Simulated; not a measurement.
## Compressing LiPt₂

Level of theory: DFT PBEsol, scalar-relativistic, plane waves, PAW. Settings: 420 eV cutoff, 8×8×8 k-mesh, Gaussian smearing of 0.10 eV, no spin polarisation.

Reference structure (relaxed):

```yaml
crystal:
  lattice:
    - [0.00000, 3.67379, 3.67379]
    - [3.67379, 0.00000, 3.67379]
    - [3.67379, 3.67379, 0.00000]
  atoms:
    - { symbol: Li, position: [0.50000, 0.50000, 0.50000] }
    - { symbol: Li, position: [0.75000, 0.75000, 0.75000] }
    - { symbol: Pt, position: [0.12500, 0.12500, 0.12500] }
    - { symbol: Pt, position: [0.62500, 0.12500, 0.12500] }
    - { symbol: Pt, position: [0.12500, 0.12500, 0.62500] }
    - { symbol: Pt, position: [0.12500, 0.62500, 0.12500] }
```

Cell and atoms are relaxed at each pressure within the symmetry of the start, at zero temperature, so transitions that lower the symmetry aren't seen. The k-mesh given is that at zero pressure and may differ at others. a, b and c are the lengths of the cell vectors above. ΔH is E + PV over the energy at zero pressure.

Spin–orbit coupling is left out, which can shift energies with elements as heavy as these.

```
P (GPa) V (Å³/atom) V/V0  a (Å) b (Å) c (Å)  ΔH (eV/atom)
     -1        16.64  1.007  5.207  5.207  5.207        -0.103
      0        16.53  1.000  5.196  5.196  5.196         0.000
      1            ?      ?      ?      ?      ?             ?
      4        16.12  0.975  5.153  5.153  5.153         0.408
     12            ?      ?      ?      ?      ?             ?
     25        14.66  0.887  4.992  4.992  4.992         2.416
     50        13.55  0.820  4.863  4.863  4.863         4.607
     90        12.40  0.750  4.721  4.721  4.721         7.836
```

Problem. What stands in the row for 1 GPa?

Solution. V 16.42 Å³/atom; V/V0 0.994; a 5.185 Å; b 5.185 Å; c 5.185 Å; ΔH 0.103 eV/atom.

Problem. What stands in the row for 12 GPa?

Solution. V 15.47 Å³/atom; V/V0 0.936; a 5.083 Å; b 5.083 Å; c 5.083 Å; ΔH 1.196 eV/atom.

Run times: 8 of the runs behind this (inputs of 6 atoms) needed 13 to 37 s of wall time each (median 23 s), on one thread of Arm Neoverse V2 or Intel Xeon 6975P-C (Granite Rapids). For example: PBEsol cell relaxation, 15 s. Launch command: `dft run input.yaml --threads 1 --pin off --max-ram 2560MiB --backend cpu --events-out ev --progress --plain --runs-dir out`. The hosts were shared, and the program was a development build.
